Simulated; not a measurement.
A sound run on MnHg (P4/mmm), free moments from the typed start (DFT, PBE, PAW with the program's default frozen-core files, scalar-relativistic):

```yaml
crystal:
  lattice:
    - [3.288, 0.0, 0.0]
    - [0.0, 3.288, 0.0]
    - [0.0, 0.0, 3.313]
  atoms:
    - { symbol: Mn, position: [0.5, 0.5, 0.5], spin: 4.0 }
    - { symbol: Hg, position: [0.0, 0.0, 0.0] }
magnetization:
  spin_polarized: true
kpoints:
  mp_grid: { grid: [12, 12, 12] }
scf:
  occupations: { method: fermi_dirac, width: 0.05 }
  lower_state_search: "off"
hamiltonian:
  xc: pbe
  pseudopotentials: { kind: paw }
output:
  forces: true
  stress: true
  eigenvalues: true
  populations: true
```

It converged in 11 iterations. Site moments (μB): Mn1 3.85, Hg2 -0.02. Cell moment 3.88 μB. Pressure 1.94 GPa.

The input is then changed, output keys apart:

```diff
+  hubbard: { sites: [{ species: Mn, l: d, u_eff: 4.0 }], double_counting: amf }
```

Task: How does the run end?

Result: Self-consistency was reached. Free energy -17711.6687 eV against -17711.5975 eV (not comparable, since the functional, the files or the filling changed), cell moment 3.69 μB, pressure 0.30 GPa.
```
Mn: projections on atomic orbitals take those of the free atom [Ne] 3s2 3p6 3d5 4s2, of charge +0.00 (hamiltonian.pseudopotentials.projection_atoms); the dataset's partial waves leave at most 9.0e-7 of an orbital's norm unspanned inside its sphere
Hg: projections on atomic orbitals take those of the free atom [Kr 4d10 4f14] 5s2 5p6 5d10 6s2, of charge +0.00 (hamiltonian.pseudopotentials.projection_atoms); the dataset's partial waves leave at most 1.0e-4 of an orbital's norm unspanned inside its sphere
Engine: dft
Pseudopotentials: kind: paw
Pseudopotential: Mn, paw, valence charge 15, recommended cutoff 420 eV (normal), Mn.paw
Pseudopotential: Hg, paw, valence charge 20, recommended cutoff 420 eV (normal), Hg.paw
Functional definition: PBE
  parameter kappa = 0.804
  parameter beta = 0.06672455060314922
  exchange = pbe_x(kappa = kappa, mu = beta*pi^2/3)
  correlation = pbe_c(beta = beta)
Crystal: 2 atoms, lattice volume = 35.817 Å³
Basis set: ecut = 420 eV, 739 PW (Γ), exchange–correlation on 48×48×48 points (8 copies of the dense FFT grid, shifted against one another)
Bands: 24, of which v1, the nominal top of the filled ones, is band 18 counted from 1 (17 counted from 0)
Symmetry: 16 space group operations
Space group: P4/mmm (ITA 123), of the structure as read, at distance tolerance 3.3e-5 Å
Magnetic group: BNS 123.339 (UNI 999), of the structure as read, at distance tolerance 3.3e-5 Å
k-points: 196 of 1728
Non-local potential: Mn, projectors of the file, l = 0: 3, l = 1: 2, l = 2: 3, l = 3: 1
[...]
  atom   2  Hg     0.00000000    -0.00000000     0.00000000
  max |Σ_I F_I| component: 8.87e-29 eV/Å
--- Stress (GPa, compression-positive) ---
       -0.272633       0.000000       0.000000
        0.000000      -0.272633       0.000000
        0.000000       0.000000       1.454085
  P = ⅓ Tr σ = 0.3029 GPa (3.029 kbar)
--- Band table (eV; the first three rows and the last of 392) ---
  k-point 0 ↑: bands = ["-99.0463", "-64.4061", "-47.4628", "-47.4628", "-47.4608", "-33.2509", "-33.2509", "-32.9935", "6.8107", "8.1764", "8.1915", "9.3813", "9.3813", "9.3928", "13.6921", "13.8150", "14.7784", "15.0833", "15.0833", "21.3594", "21.5440", "21.5440", "25.4043", "27.8184"]
  k-point 1 ↑: bands = ["-99.0463", "-64.4060", "-47.4627", "-47.4627", "-47.4616", "-33.2508", "-33.2508", "-32.9947", "6.9196", "8.1951", "8.2428", "9.3591", "9.3591", "9.4023", "13.6676", "13.8260", "14.7641", "15.0196", "15.0196", "20.4874", "21.7596", "21.7596", "25.9412", "27.8973"]
  k-point 2 ↑: bands = ["-99.0463", "-64.4058", "-47.4639", "-47.4625", "-47.4625", "-33.2506", "-33.2506", "-32.9980", "7.2275", "8.2471", "8.4041", "9.2990", "9.2990", "9.4284", "13.5995", "13.8406", "14.7249", "14.8587", "14.8587", "18.8449", "22.3704", "22.3704", "26.4140", "27.8865"]
  k-point 195 ↓: bands = ["-99.0097", "-60.5549", "-47.4349", "-47.4349", "-47.4315", "-29.4198", "-29.4198", "-29.3728", "8.4109", "8.4186", "8.4186", "10.0160", "10.0382", "14.3832", "14.3832", "15.0358", "16.9583", "19.3203", "19.5120", "22.0544", "22.0544", "22.2847", "22.2847", "22.3147"]
Occupation matrices written to <dir>
--- Löwdin populations: 2 sites ---
  site symbol       q [e]    m [muB]
     0     Mn     14.9086     3.7981
     1     Hg     19.3223     0.0055
  spilling = 0.021975 (of n_electrons = 35.000000)
```

Timing: of two timed runs behind this (inputs of 2 atoms), the shorter took 28 s of wall time and the longer 46 s, on one thread of Arm Neoverse V1. Launch command: `dft run input.yaml --threads 1 --pin off --max-ram 3072MiB --backend cpu --events-out ev --progress --plain --runs-dir out`. The hosts were shared with other jobs. The program was a development build.
